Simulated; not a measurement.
Calculated coordination and 133Cs quadrupole coupling for Cs3ZnCl5

Cell: a computed structure from the Materials Project (it need not be an observed phase), atoms as given.

Space group I4/mcm (No. 140); a = 9.2634, c = 14.5037 Å.

```
site  Wyckoff  site symmetry       x       y       z
 Cs1       8h           m.2m  0.6635  0.1635  0.0000
 Cs3       4a            422  0.0000  0.0000  0.2500
  Zn       4b           -42m  0.0000  0.5000  0.2500
 Cl9      16l            ..m  0.8604  0.6396  0.3420
Cl12       4c          4/m..  0.0000  0.0000  0.0000
```

One atom of each set is listed; the run and its k-mesh use a cell of 18 atoms with edges of 9.77, 9.77, 9.77 Å.

The numbers come from a DFT calculation (r2SCAN, plane waves and PAW, scalar-relativistic, 500 eV cutoff, Γ-centred 4×4×4 k-points, Fermi–Dirac smearing 0.02 eV).

Q(133Cs) = -3.430 mb.

Problem. Rank these Cs sites by |C_Q|, smallest first.
A. Cs1: 8 Cl at 3.45–3.63 Å
B. Cs3: 10 Cl at 3.63–3.82 Å

Solution. B (0.309 MHz, η = 0.00), A (0.521 MHz, η = 0.08).

An axis of threefold or higher order runs through Cs3, so V_zz lies along it and η is zero. Like point charges on the first shell alone (each adding as 1/d³) would give the same order.

Without spin–orbit coupling (the program notes it for Cs) the gradients can shift by some per cent, and by up to a factor of two, as the program warns.

The run behind this (18 atoms in its input) took 3.5 min of wall time on one thread of AMD EPYC 7R43 (Zen 3). Command: `dft run input.yaml --threads 1 --pin off --max-ram 2560MiB --backend cpu --events-out ev --progress --plain --runs-dir out`. The host was shared, and the program was a development build.
